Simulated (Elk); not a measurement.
Files that Elk wrote for Li, in atomic units. Method: Elk 11.2.3 with local patches, DFT, PBE, all-electron APW+lo, Dirac cores, scalar-relativistic bands.

```xyz
4
Lattice="4.4544 0.0000 0.0000 0.0000 4.4544 0.0000 0.0000 0.0000 4.4544" Properties=species:S:1:pos:R:3 pbc="T T T"
Li    3.8957    0.5587    2.7859
Li    1.6685    1.6685    1.6685
Li    0.5587    2.7859    3.8957
Li    2.7859    3.8957    0.5587
```

The cell is the one relaxed in the Materials Project (mp-604313), not relaxed further here; entries there can be hypothetical.

Numerical set-up: a Γ-centred 8×8×8 k mesh, Fermi–Dirac smearing of 0.0272 eV, R·Kmax = 8 on the mean sphere radius, lmax = 10, no spin polarisation; no run of a second program bears this one out, and levels, gaps and moments can depend on Elk's basis and start.

EVALCORE.OUT

```
Species :    1 (Li), atom :    1
Species :    1 (Li), atom :    2
Species :    1 (Li), atom :    3
Species :    1 (Li), atom :    4
```

LINENGY.OUT

```
Species : 1 (Li), atom : 1
 APW functions :
  l = 0, energy derivative = 0 :   0.1500000000    
  l = 1, energy derivative = 0 :   0.1500000000    
  l = 2, energy derivative = 0 :   0.1500000000    
  l = 3, energy derivative = 0 :   0.1500000000    
  l = 4, energy derivative = 0 :   0.1500000000    
  l = 5, energy derivative = 0 :   0.1500000000    
  l = 6, energy derivative = 0 :   0.1500000000    
  l = 7, energy derivative = 0 :   0.1500000000    
  l = 8, energy derivative = 0 :   0.1500000000    
  l = 9, energy derivative = 0 :   0.1500000000    
  l = 10, energy derivative = 0 :   0.1500000000    
 local-orbital functions :
  l.o. = 1, l = 0, energy derivative = 0 :   0.1500000000    
  l.o. = 1, l = 0, energy derivative = 1 :   0.1500000000    
  l.o. = 2, l = 1, energy derivative = 0 :   0.1500000000    
  l.o. = 2, l = 1, energy derivative = 1 :   0.1500000000    
  l.o. = 3, l = 0, energy derivative = 0 :   0.1500000000    
  l.o. = 3, l = 0, energy derivative = 0 :   -1.716821757    
  l.o. = 4, l = 0, energy derivative = 0 :   0.1500000000    
  l.o. = 4, l = 0, energy derivative = 1 :   0.1500000000    
  l.o. = 4, l = 0, energy derivative = 2 :   0.1500000000    
  l.o. = 5, l = 1, energy derivative = 0 :   0.1500000000    
  l.o. = 5, l = 1, energy derivative = 1 :   0.1500000000    
  l.o. = 5, l = 1, energy derivative = 2 :   0.1500000000    
Species : 1 (Li), atom : 2
 APW functions :
  l = 0, energy derivative = 0 :   0.1500000000    
  l = 1, energy derivative = 0 :   0.1500000000    
  l = 2, energy derivative = 0 :   0.1500000000    
  l = 3, energy derivative = 0 :   0.1500000000    
  l = 4, energy derivative = 0 :   0.1500000000    
  l = 5, energy derivative = 0 :   0.1500000000    
  l = 6, energy derivative = 0 :   0.1500000000    
  l = 7, energy derivative = 0 :   0.1500000000    
  l = 8, energy derivative = 0 :   0.1500000000    
  l = 9, energy derivative = 0 :   0.1500000000    
  l = 10, energy derivative = 0 :   0.1500000000    
 local-orbital functions :
  l.o. = 1, l = 0, energy derivative = 0 :   0.1500000000    
  l.o. = 1, l = 0, energy derivative = 1 :   0.1500000000    
  l.o. = 2, l = 1, energy derivative = 0 :   0.1500000000    
  l.o. = 2, l = 1, energy derivative = 1 :   0.1500000000    
  l.o. = 3, l = 0, energy derivative = 0 :   0.1500000000    
  l.o. = 3, l = 0, energy derivative = 0 :   -1.716821757    
  l.o. = 4, l = 0, energy derivative = 0 :   0.1500000000    
  l.o. = 4, l = 0, energy derivative = 1 :   0.1500000000    
  l.o. = 4, l = 0, energy derivative = 2 :   0.1500000000    
  l.o. = 5, l = 1, energy derivative = 0 :   0.1500000000    
  l.o. = 5, l = 1, energy derivative = 1 :   0.1500000000    
  l.o. = 5, l = 1, energy derivative = 2 :   0.1500000000    
Species : 1 (Li), atom : 3
 APW functions :
  l = 0, energy derivative = 0 :   0.1500000000    
  l = 1, energy derivative = 0 :   0.1500000000    
  l = 2, energy derivative = 0 :   0.1500000000    
  l = 3, energy derivative = 0 :   0.1500000000    
  l = 4, energy derivative = 0 :   0.1500000000    
  l = 5, energy derivative = 0 :   0.1500000000    
  l = 6, energy derivative = 0 :   0.1500000000    
  l = 7, energy derivative = 0 :   0.1500000000    
  l = 8, energy derivative = 0 :   0.1500000000    
  l = 9, energy derivative = 0 :   0.1500000000    
  l = 10, energy derivative = 0 :   0.1500000000    
 local-orbital functions :
  l.o. = 1, l = 0, energy derivative = 0 :   0.1500000000    
  l.o. = 1, l = 0, energy derivative = 1 :   0.1500000000    
  l.o. = 2, l = 1, energy derivative = 0 :   0.1500000000    
  l.o. = 2, l = 1, energy derivative = 1 :   0.1500000000    
  l.o. = 3, l = 0, energy derivative = 0 :   0.1500000000    
  l.o. = 3, l = 0, energy derivative = 0 :   -1.716821757    
  l.o. = 4, l = 0, energy derivative = 0 :   0.1500000000    
  l.o. = 4, l = 0, energy derivative = 1 :   0.1500000000    
  l.o. = 4, l = 0, energy derivative = 2 :   0.1500000000    
  l.o. = 5, l = 1, energy derivative = 0 :   0.1500000000    
  l.o. = 5, l = 1, energy derivative = 1 :   0.1500000000    
  l.o. = 5, l = 1, energy derivative = 2 :   0.1500000000    
Species : 1 (Li), atom : 4
 APW functions :
  l = 0, energy derivative = 0 :   0.1500000000    
  l = 1, energy derivative = 0 :   0.1500000000    
  l = 2, energy derivative = 0 :   0.1500000000    
  l = 3, energy derivative = 0 :   0.1500000000    
  l = 4, energy derivative = 0 :   0.1500000000    
  l = 5, energy derivative = 0 :   0.1500000000    
  l = 6, energy derivative = 0 :   0.1500000000    
  l = 7, energy derivative = 0 :   0.1500000000    
  l = 8, energy derivative = 0 :   0.1500000000    
  l = 9, energy derivative = 0 :   0.1500000000    
  l = 10, energy derivative = 0 :   0.1500000000    
 local-orbital functions :
  l.o. = 1, l = 0, energy derivative = 0 :   0.1500000000    
  l.o. = 1, l = 0, energy derivative = 1 :   0.1500000000    
  l.o. = 2, l = 1, energy derivative = 0 :   0.1500000000    
  l.o. = 2, l = 1, energy derivative = 1 :   0.1500000000    
  l.o. = 3, l = 0, energy derivative = 0 :   0.1500000000    
  l.o. = 3, l = 0, energy derivative = 0 :   -1.716821757    
  l.o. = 4, l = 0, energy derivative = 0 :   0.1500000000    
  l.o. = 4, l = 0, energy derivative = 1 :   0.1500000000    
  l.o. = 4, l = 0, energy derivative = 2 :   0.1500000000    
  l.o. = 5, l = 1, energy derivative = 0 :   0.1500000000    
  l.o. = 5, l = 1, energy derivative = 1 :   0.1500000000    
  l.o. = 5, l = 1, energy derivative = 2 :   0.1500000000
```

EFG.OUT

```
(electric field gradient tensor is in Cartesian coordinates)
Species :    1 (Li), atom :    1
 EFG tensor :
 -0.4935561915E-16 -0.2603876244E-02 -0.2603876244E-02
 -0.2603876244E-02 -0.1799039887E-16  0.2603876244E-02
 -0.2603876244E-02  0.2603876244E-02  0.6734601802E-16
 trace :   0.7642090019E-30
 eigenvalues :
 -0.2603876244E-02 -0.2603876244E-02  0.5207752488E-02
Species :    1 (Li), atom :    2
 EFG tensor :
 -0.3010197991E-16  0.2603876244E-02  0.2603876244E-02
  0.2603876244E-02  0.1898592287E-16  0.2603876244E-02
  0.2603876244E-02  0.2603876244E-02  0.1111605704E-16
 trace :   0.1848892747E-31
 eigenvalues :
 -0.2603876244E-02 -0.2603876244E-02  0.5207752488E-02
Species :    1 (Li), atom :    3
 EFG tensor :
 -0.1651489223E-16  0.2603876244E-02 -0.2603876244E-02
  0.2603876244E-02 -0.3375561951E-16 -0.2603876244E-02
 -0.2603876244E-02 -0.2603876244E-02  0.5027051173E-16
 trace :   0.4314083075E-31
 eigenvalues :
 -0.2603876244E-02 -0.2603876244E-02  0.5207752488E-02
Species :    1 (Li), atom :    4
 EFG tensor :
  0.3225761520E-17 -0.2603876244E-02  0.2603876244E-02
 -0.2603876244E-02 -0.1224779806E-16 -0.2603876244E-02
  0.2603876244E-02 -0.2603876244E-02  0.9022036539E-17
 trace :   0.6162975822E-31
 eigenvalues :
 -0.2603876244E-02 -0.2603876244E-02  0.5207752488E-02
```

(1) Convert the first atom's largest eigenvalue in EFG.OUT to Vzz in SI units.

Results:

(1) Elk prints second derivatives of an electron's potential energy, so Vzz = −(0.0052) × 9.7174×10²¹ V/m² = -0.05×10²¹ V/m².

The Elk run behind this (4 atoms in its input) took 14 min on one thread of Intel Xeon Platinum 8375C (Ice Lake). Command: `OMP_NUM_THREADS=1 elk`. The host was shared with other jobs, which can slow a run.
